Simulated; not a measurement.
NbRh: relaxation of cell and atoms with PBEsol+D4

The system is NbRh.

```
Rh Nb
1.0
     4.51000    0.00000    0.00000
     0.00000    2.81300    0.00000
     0.00000    0.00000    4.80800
Rh Nb
2 2
Direct
  0.75000 0.50000 0.32800
  0.25000 0.50000 0.67200
  0.75000 0.00000 0.81800
  0.25000 0.00000 0.18200
```

```
Program             : unnamed code
Task                : relaxation of cell and atoms
Functional          : PBEsol
Dispersion          : D4
Potentials or basis : built-in PAW
Cutoff              : 420 eV (not typed: the program's choice for these potentials)
k mesh              : 6 × 9 × 6
Occupations         : fermi-dirac, width 0.05 eV
Spin                : no spin polarisation
```

The relaxed volume is 15.20 Å³/atom. The relaxed cell is a = 4.507 Å, b = 2.784 Å, c = 4.846 Å, α = 90.00°, β = 90.00°, γ = 90.00°. The space group after relaxing (to 0.05 Å) is Pmma (No. 51) and the energy gained by relaxing is 19.9 meV/atom. The ionic steps are 6. The pressure after relaxing is 0.0 GPa and the band gap on the k mesh is none (metal or under the smearing width).

Step by step:
| step | energy change (eV) | largest force (eV/Å) | volume (Å³) |
| --- | --- | --- | --- |
| 1 | 0.0000 | 0.6617 | 61.00 |
| 2 | -0.0786 | 0.0560 | 60.94 |
| 3 | -0.0794 | 0.0162 | 60.60 |
| 4 | -0.0798 | 0.0042 | 60.81 |
| 5 | -0.0798 | 0.0013 | 60.80 |
| 6 | -0.0797 | 0.0013 | 60.80 |

Final structure:
```
Rh Nb
1.0
     4.50673    0.00000    0.00000
     0.00000    2.78361    0.00000
     0.00000    0.00000    4.84623
Rh Nb
2 2
Direct
  0.75000 0.50000 0.31447
  0.25000 0.50000 0.68553
  0.75000 0.00000 0.80585
  0.25000 0.00000 0.19415
```

Levels at points of the mesh, in eV from the Fermi level:
```
             k point  band 26  band 27  band 28  band 29  band 30  band 31  band 32  band 33  band 34  band 35
  (0.00, 0.00, 0.00)    -1.51    -1.50    -1.39    -0.70    -0.25    -0.16     0.57     1.40     2.76     3.73
 (0.00, 0.00, -0.50)    -1.82    -1.69    -1.50    -1.15    -1.00    -0.64     0.05     0.40     1.26     2.43
 (-0.50, 0.00, 0.00)    -2.14    -1.32    -1.32    -1.22    -1.22     0.75     0.75     1.59     1.59     2.79
(-0.50, 0.00, -0.50)    -1.72    -1.56    -1.56    -1.09    -1.09    -1.06    -1.06     1.57     1.57     2.06
```

It took 49 s on 2 threads of Intel(R) Xeon(R) Platinum 8488C (Sapphire Rapids), on a shared host, peak memory 0.53 GiB.

Caveat: the plane-wave basis is chosen anew once the cell has moved, so the energies of steps on either side of that aren't comparable; pairwise dispersion overbinds metals, which lowers pressure and volume; the PAW data sets come from PBE, with cores solved anew for the run's functional, which leaves a small shift of forces and pressure.
